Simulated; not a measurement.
The cell is COD entry 9008741, as deposited and not checked against the literature; nothing was relaxed.

ThAs: DFT, PBE, all-electron LAPW, scalar-relativistic.

```yaml
crystal:
  lattice:
    - [0.0, 2.986, 2.986]
    - [2.986, 0.0, 2.986]
    - [2.986, 2.986, 0.0]
  atoms:
    - { symbol: Th, position: [0.0, 0.0, 0.0] }
    - { symbol: As, position: [0.5, 0.5, 0.5] }
kpoints:
  mp_grid: { grid: [10, 10, 10] }
  band_path:
    path:
      - [0.0, 0.0, 0.0]
      - [0.5, 0.0, 0.5]
      - [0.625, 0.25, 0.625]
      - [0.375, 0.375, 0.75]
      - [0.0, 0.0, 0.0]
      - [0.5, 0.5, 0.5]
      - [0.5, 0.25, 0.75]
      - [0.5, 0.0, 0.5]
    npoints: 8
scf:
  occupations: { method: fermi_dirac, width: 0.05 }
hamiltonian:
  xc: pbe
  pseudopotentials: { kind: all_electron, lapw: { basis_error: 0.00025 } }
output:
  forces: true
  stress: true
  eigenvalues: true
  populations: true
  dos: { projected: true, de: 0.2, e_range: [-14, 8] }
```

Output:

```
Th: projections on atomic orbitals take those of the free atom 1s2 2s2 2p6 3s2 3p6 3d10 4s2 4p6 4d10 4f14 5s2 5p6 5d10 5f0 6s2 6p6 6d2 7s2, of charge +0.00 (hamiltonian.pseudopotentials.projection_atoms)
As: projections on atomic orbitals take those of the free atom 1s2 2s2 2p6 3s2 3p6 3d10 4s2 4p3, of charge +0.00 (hamiltonian.pseudopotentials.projection_atoms)
LAPW: plane waves up to 7.671 Å⁻¹, error target 2.5e-4 eV per atom; small_component_spin mean_spin; As in spheres of 1.466 Å, 23 of its electrons in bands, Dirac shells []; Th in spheres of 1.520 Å, 44 of its electrons in bands, Dirac shells []
Engine: dft
Pseudopotentials: kind: all_electron
Pseudopotential: Th, LAPW, valence charge 44, Koelling and Harmon's equation, gaussian nucleus
Pseudopotential: As, LAPW, valence charge 23, Koelling and Harmon's equation, gaussian nucleus
Functional definition: PBE
  parameter kappa = 0.804
  parameter beta = 0.06672455060314922
  exchange = pbe_x(kappa = kappa, mu = beta*pi^2/3)
  correlation = pbe_c(beta = beta)
Crystal: 2 atoms, lattice volume = 53.248 Å³
Basis set: ecut = 224.1876186688809 eV, 411 PW (Γ), exchange–correlation at level 2
Bands: 41, of which v1, the nominal top of the filled ones, is band 34 counted from 1 (33 counted from 0)
Symmetry: 48 space group operations
Space group: Fm-3m (ITA 225), of the structure as read, at distance tolerance 3.8e-5 Å
k-points: 47 of 1000
Non-local potential: Th, projectors of the file, none
Non-local potential: As, projectors of the file, none
Initial density: superposition of atomic densities (chi_scale 0.1, normalization cell, long waves kept (reshape's long-wave potential 0.00 eV rms))
Initial wavefunctions: plane waves of lowest kinetic energy (no species holds an atomic orbital)
Functional: x = pbe(κ = 0.804, μ = 0.2195149727645171), c = pbe(β = 0.06672455060314922)
iter 1 solved again at ethr=8.19e-4 eV; its pass at ethr=1.00e-1 eV (dr2=5.48e-1 eV) is discarded
SCF iter   1: F=—  HF=-780829.642032 eV  |F-HF|=—  |Δ(HF+E_count)|=         —  Δρ=2.23e-2  dr2=5.49e-1  ethr=8.19e-4  ⟨swp⟩=2.0  Hψ=11718  notcnv=0
preconditioner: auto → Kerker (q_TF=auto, 2.835 Å⁻¹)  [metal: Δε(μ)=0.043 eV  Ē_g=11.793 eV  σ=0.050 eV  W_gap=0.21  n_scr=14 (ndim 8)  ℏωp=19.7 eV  f_vac=0.000  D(μ)=1.50/eV (n_scr^D=14)]
SCF iter   2: F=—  HF=-780829.567307 eV  |F-HF|=—  |Δ(HF+E_count)|=   7.47e-2  Δρ=1.69e-2  dr2=3.42e-1  ethr=8.19e-4  ⟨swp⟩=2.0  Hψ=5788  notcnv=0
iter 3 solved again at ethr=3.75e-5 eV; its pass at ethr=5.10e-4 eV (dr2=2.51e-2 eV) is discarded
SCF iter   3: F=—  HF=-780829.509276 eV  |F-HF|=—  |Δ(HF+E_count)|=   5.80e-2  Δρ=4.80e-3  dr2=2.51e-2  ethr=3.75e-5  ⟨swp⟩=2.0  Hψ=9735  notcnv=0
SCF iter   4: F=—  HF=-780829.516474 eV  |F-HF|=—  |Δ(HF+E_count)|=   7.20e-3  Δρ=5.44e-3  dr2=4.04e-2  ethr=3.75e-5  ⟨swp⟩=2.1  Hψ=6019  notcnv=0
SCF iter   5: F=—  HF=-780829.507626 eV  |F-HF|=—  |Δ(HF+E_count)|=         —  Δρ=8.86e-4  dr2=3.05e-4  ethr=3.75e-5  ⟨swp⟩=2.0  Hψ=5451  notcnv=0
the basis was enlarged: its passes take 391.3 KiB over the memory plan, 1 of 1 planned eigensolver slots
SCF iter   6: F=—  HF=-780829.507313 eV  |F-HF|=—  |Δ(HF+E_count)|=   3.13e-4  Δρ=5.97e-4  dr2=1.58e-4  ethr=4.55e-7  ⟨swp⟩=2.0  Hψ=5826  notcnv=0
SCF iter   7: F=—  HF=-780829.507349 eV  |F-HF|=—  |Δ(HF+E_count)|=   3.56e-5  Δρ=2.37e-4  dr2=3.75e-5  ethr=2.37e-7  ⟨swp⟩=2.0  Hψ=5825  notcnv=0
SCF iter   8: F=—  HF=-780829.507347 eV  |F-HF|=—  |Δ(HF+E_count)|=   2.01e-6  Δρ=5.34e-5  dr2=2.33e-6  ethr=5.60e-8  ⟨swp⟩=2.1  Hψ=5831  notcnv=0
SCF iter   9: F=—  HF=-780829.507347 eV  |F-HF|=—  |Δ(HF+E_count)|=   8.17e-8  Δρ=1.61e-5  dr2=1.69e-7  ethr=3.47e-9  ⟨swp⟩=2.8  Hψ=5881  notcnv=0
SCF iter  10: F=-780829.507347 eV  HF=-780829.507347 eV  |F-HF|=1.40e-8  |Δ(HF+E_count)|=   7.80e-8  Δρ=5.57e-6  dr2=3.69e-8  ethr=2.52e-10  ⟨swp⟩=3.0  Hψ=5996  notcnv=0
SCF 1 converged in 10 iterations: F = -780829.507347 eV  dr2 = 3.69e-8
NSCF: frozen V_eff on 57 k-points
SCF converged after 10 iterations
Free energy (F): -780829.507347 eV
Harris-Foulkes:  -780829.507347 eV  (|F-HF|=1.40e-8)
Internal energy: -780829.495599 eV  (E = F + TS)
E sigma→0 (E₀):  -780829.501473 eV
Entropy (-TS):   -0.011748 eV (-5.874 meV/atom)
Fermi energy:    17.472394 eV
--- Per-component energies (eV) ---
  E_band       = -7561.543674
  E_kinetic    = 921786.726905
  E_xc         = -14722.079031
  E_electrostatic = -1687894.143473  (all electrons and nuclei)
  E_smearing   = -0.011748  (= −TS)
  E_closure    = 0.000000  (closes the sum)
  E_atoms      = -780814.841556  (free atoms, spherical and without spin; not in F)
  Σ components = -780829.507347   (vs F -780829.507347, Δ=0.00e0)
  Basis errors (estimates in eV, not in F): energy 1.4e-4 per atom: plane waves 1.2e-4 (6.6e-5 summed), levels above the bands 3.1e-23, relativity 4.6e-8, radial functions 1.2e-5, core shells 1.2e-10; eigenvalues (radial functions only) 3.1e-7; not estimated: angular momenta, meshes, grids; target (lapw.basis_error) 2.5e-4; muffin-tin radii As 1.466 Å, Th 1.520 Å
--- Forces (eV/Å), atoms counted from 1 ---
  atom   1  Th     0.00000000    -0.00000000    -0.00000000
  atom   2  As     0.00000000    -0.00000000     0.00000000
  max |Σ_I F_I| component: 3.68e-30 eV/Å
--- Stress (GPa, compression-positive) ---
        2.059842      -0.000000       0.000000
       -0.000000       2.059842       0.000000
        0.000000       0.000000       2.059842
  P = ⅓ Tr σ = 2.0598 GPa (20.598 kbar)
--- Band table (eV; the first three rows and the last of 47) ---
  k-point 0: bands = ["-305.1959", "-305.1867", "-305.1867", "-305.1867", "-305.1786", "-305.1786", "-305.1786", "-258.4619", "-167.3094", "-166.2520", "-166.2520", "-166.2520", "-110.6820", "-110.6820", "-110.6820", "-66.8536", "-66.8536", "-66.8536", "-66.8501", "-66.8501", "-22.3767", "-17.7455", "-17.7455", "-17.7264", "-17.7264", "-17.7264", "-0.1253", "-0.1253", "-0.1253", "5.7982", "15.8593", "15.8593", "15.8593", "17.5884", "17.5884", "17.5884", "18.5151", "18.7480", "18.7480", "19.6671", "19.8737"]
  k-point 1: bands = ["-305.1959", "-305.1867", "-305.1867", "-305.1867", "-305.1786", "-305.1786", "-305.1786", "-258.4619", "-167.3094", "-166.2520", "-166.2520", "-166.2520", "-110.6820", "-110.6820", "-110.6820", "-66.8536", "-66.8536", "-66.8536", "-66.8501", "-66.8501", "-22.3738", "-17.7456", "-17.7456", "-17.7264", "-17.7264", "-17.7264", "-0.2251", "-0.1299", "-0.1299", "5.9812", "15.3138", "15.5737", "15.5737", "17.4914", "17.7227", "17.7227", "18.8197", "18.9535", "18.9535", "19.8772", "19.9195"]
  k-point 2: bands = ["-305.1959", "-305.1867", "-305.1867", "-305.1867", "-305.1786", "-305.1786", "-305.1786", "-258.4619", "-167.3094", "-166.2520", "-166.2520", "-166.2520", "-110.6820", "-110.6820", "-110.6820", "-66.8536", "-66.8535", "-66.8535", "-66.8501", "-66.8501", "-22.3662", "-17.7458", "-17.7458", "-17.7263", "-17.7262", "-17.7262", "-0.4662", "-0.1420", "-0.1420", "6.4562", "14.2720", "15.0158", "15.0158", "17.4573", "18.0557", "18.0557", "19.2594", "19.2594", "19.2728", "19.8863", "20.0585"]
  k-point 46: bands = ["-305.1959", "-305.1867", "-305.1867", "-305.1867", "-305.1786", "-305.1786", "-305.1786", "-258.4619", "-167.3094", "-166.2520", "-166.2520", "-166.2520", "-110.6820", "-110.6820", "-110.6820", "-66.8535", "-66.8535", "-66.8535", "-66.8501", "-66.8501", "-22.3385", "-17.7457", "-17.7417", "-17.7263", "-17.7258", "-17.7253", "-0.6231", "-0.5077", "-0.4391", "6.8117", "14.0433", "15.0416", "15.1202", "17.4959", "18.4418", "19.2579", "19.3281", "19.4411", "19.7114", "19.7300", "20.9639"]
--- Löwdin populations: 2 sites ---
  site symbol       q [e]
     0     Th     89.7407
     1     As     33.2181
  spilling = 0.000335 (of n_electrons = 123.000000)
```

populations.tsv:

```
# site	symbol	l	j	q
# orbitals = lowdin
# n_electrons = 123.000000
# spilling = 0.000335
# projection_atom_Th: 1s2 2s2 2p6 3s2 3p6 3d10 4s2 4p6 4d10 4f14 5s2 5p6 5d10 5f0 6s2 6p6 6d2 7s2
# projection_atom_As: 1s2 2s2 2p6 3s2 3p6 3d10 4s2 4p3
0	Th	0_1S	-	2.000000
0	Th	0_2S	-	1.999997
0	Th	0_3S	-	1.999965
0	Th	0_4S	-	1.999686
0	Th	0_5S	-	1.997047
0	Th	0_6S	-	1.960530
0	Th	0_7S	-	0.460129
0	Th	1_2P	-	6.000000
0	Th	1_3P	-	6.000000
0	Th	1_4P	-	5.999993
0	Th	1_5P	-	5.999680
0	Th	1_6P	-	5.965032
0	Th	2_3D	-	10.000000
0	Th	2_4D	-	9.999999
0	Th	2_5D	-	9.999633
0	Th	2_6D	-	2.788652
0	Th	3_4F	-	14.000000
0	Th	3_5F	-	0.570320
1	As	0_1S	-	1.999988
1	As	0_2S	-	1.999398
1	As	0_3S	-	1.986990
1	As	0_4S	-	1.498334
1	As	1_2P	-	5.999991
1	As	1_3P	-	5.997003
1	As	1_4P	-	3.739560
1	As	2_3D	-	9.996821
```

Run time: the run behind this (2 atoms in its input) took 31 s of wall time on one thread (processor not recorded). The program was a development build.
